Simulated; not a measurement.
Two-dimensional strain map in AlAs

Level of theory: DFT PBEsol, scalar-relativistic, plane waves, PAW. Settings: plane waves to 420 eV, k-mesh 12×12×4 (Γ-centred), Gaussian smearing 0.05 eV. No spin polarisation. Energies are free energies at this smearing, counted from the undisturbed cell; pressure is positive in compression.

The undisturbed cell (as given, not relaxed at this level; it stands at 0.1 GPa; this wurtzite form isn't the usual structure):

```
Al As
1.0
     4.00239    0.00000    0.00000
    -2.00120    3.46617    0.00000
     0.00000    0.00000    6.57780
Al As
2 2
Cartesian
  0.0000 2.3108 0.0045
  2.0012 1.1554 3.2934
  0.0000 2.3108 2.4688
  2.0012 1.1554 5.7577
```

The cell is strained by p along both x and y and by q along z, fractional coordinates fixed. Points are written (p, q).

p was sampled at -0.080, -0.040, 0.000, 0.040, 0.080 and q at -0.080, -0.040, 0.000, 0.040, 0.080.

Task: Where on the computed points is the energy highest, and how high?

Result: At (-0.080, -0.080): 389.9 meV/atom.

Task: Away from (0, 0), which computed point is lowest?

Result: (0.000, 0.040): 17.6 meV/atom.

The map, in meV/atom:

```
 p \ q  -0.080  -0.040  0.000  0.040  0.080
-0.080   389.9   280.0  230.0  222.0  243.0
-0.040   179.7    85.9   51.4   58.4   93.7
 0.000   104.9    23.2    0.0   17.6   62.9
 0.040   126.1    53.8   38.9   64.1  116.3
 0.080   213.5   148.6  140.0  170.5  227.4
```

Cost: 25 runs of about 3.4 core-minutes in all, on Intel Xeon Platinum 8375C (Ice Lake) (shared hosts).